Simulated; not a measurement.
What does the program print for the nuclei with this input?

The cell is a Materials Project structure (computed, not necessarily an observed phase), taken as it stands.

```yaml
crystal:
  lattice:
    - [8.2116575463, 0.0, 0.0]
    - [-4.1058287732, 7.1115040423, 0.0]
    - [0.0, 0.0, 6.21952323]
  atoms:
    - { symbol: K, position: [0.30858574, 0.15429287, 0.74521711] }
    - { symbol: K, position: [0.69141426, 0.84570713, 0.24521711] }
    - { symbol: K, position: [0.84570713, 0.15429287, 0.74521711] }
    - { symbol: K, position: [0.84570713, 0.69141426, 0.74521711] }
    - { symbol: K, position: [0.15429287, 0.30858574, 0.24521711] }
    - { symbol: K, position: [0.15429287, 0.84570713, 0.24521711] }
    - { symbol: Ta, position: [0.6666666667, 0.3333333333, 0.23958762] }
    - { symbol: Ta, position: [0.3333333333, 0.6666666667, 0.73958762] }
    - { symbol: F, position: [0.0, 0.0, 0.50404391] }
    - { symbol: F, position: [0.0, 0.0, 0.00404391] }
    - { symbol: F, position: [0.561449145, 0.12289829, 0.03177836] }
    - { symbol: F, position: [0.438550855, 0.87710171, 0.53177836] }
    - { symbol: F, position: [0.87710171, 0.438550855, 0.03177836] }
    - { symbol: F, position: [0.561449145, 0.438550855, 0.03177836] }
    - { symbol: F, position: [0.438550855, 0.561449145, 0.53177836] }
    - { symbol: F, position: [0.12289829, 0.561449145, 0.53177836] }
    - { symbol: F, position: [0.6666666667, 0.3333333333, 0.55636297] }
    - { symbol: F, position: [0.3333333333, 0.6666666667, 0.05636297] }
    - { symbol: F, position: [0.79978601, 0.59957202, 0.31806259] }
    - { symbol: F, position: [0.20021399, 0.40042798, 0.81806259] }
    - { symbol: F, position: [0.40042798, 0.20021399, 0.31806259] }
    - { symbol: F, position: [0.79978601, 0.20021399, 0.31806259] }
    - { symbol: F, position: [0.20021399, 0.79978601, 0.81806259] }
    - { symbol: F, position: [0.59957202, 0.79978601, 0.81806259] }
kpoints:
  mp_grid: { grid: [3, 3, 4] }
scf:
  occupations: { method: fermi_dirac, width: 0.02 }
hamiltonian:
  xc: r2scan
  pseudopotentials: { kind: paw }
output:
  forces: true
  stress: true
  populations: true
  efg:
    quadrupole_moments_barn: { K: 0.0603, Ta: 3.17 }
    contact_densities: true
```

```sh
dft run input.yaml --threads 1 --pin off --max-ram 2560MiB --backend cpu --events-out ev --progress --plain --runs-dir out
```

Of the output, the block on the nuclei alone is shown; the set-up, the SCF iterations, energies, forces and stress are cut. One atom of each set with nearly equal values is shown.

```
--- PAW observables at the nuclei: V_zz in 10²¹ V/m², potentials from the cell's mean, atoms counted from 1 ---
  atom   1  K  V_zz =    -1.574228   η = 0.0771   by run symmetry: allowed   C_q = -2.2953 MHz
            electrostatic potential = -2065.717155 V   contact ρ = 34722.703381 e/Å³
  atom   7  Ta V_zz =   -11.333602   η = 0.0000   by run symmetry: allowed   C_q = -868.7235 MHz
            electrostatic potential = -14479.376993 V   contact ρ = 8150743.665274 e/Å³
  atom   9  F  V_zz =    -1.409318   η = 0.0000   by run symmetry: allowed
            electrostatic potential = -739.468736 V   contact ρ = 3119.772815 e/Å³
  atom  11  F  V_zz =    +7.775748   η = 0.1393   by run symmetry: allowed
            electrostatic potential = -736.764614 V   contact ρ = 3120.576795 e/Å³
  atom  17  F  V_zz =    +8.937369   η = 0.0000   by run symmetry: allowed
            electrostatic potential = -736.704397 V   contact ρ = 3120.694583 e/Å³
  atom  19  F  V_zz =    +7.674989   η = 0.5787   by run symmetry: allowed
            electrostatic potential = -736.385472 V   contact ρ = 3120.602887 e/Å³
```

The run took 97 s of wall time (97 s of CPU time) and 1.3 GiB at its peak, on 1 thread of Arm Neoverse V2 (aarch64; 8 cores open to the job, memory cap 2.5 GiB, no GPU), a shared host with a load of 0.5 a core.

Without spin–orbit coupling the gradients at and beside Ta can be off by some per cent, at some sites by more. With these PAW files V_zz is typically within 2 to 3 % of all-electron values, but misses above 10 % occur on Ta.
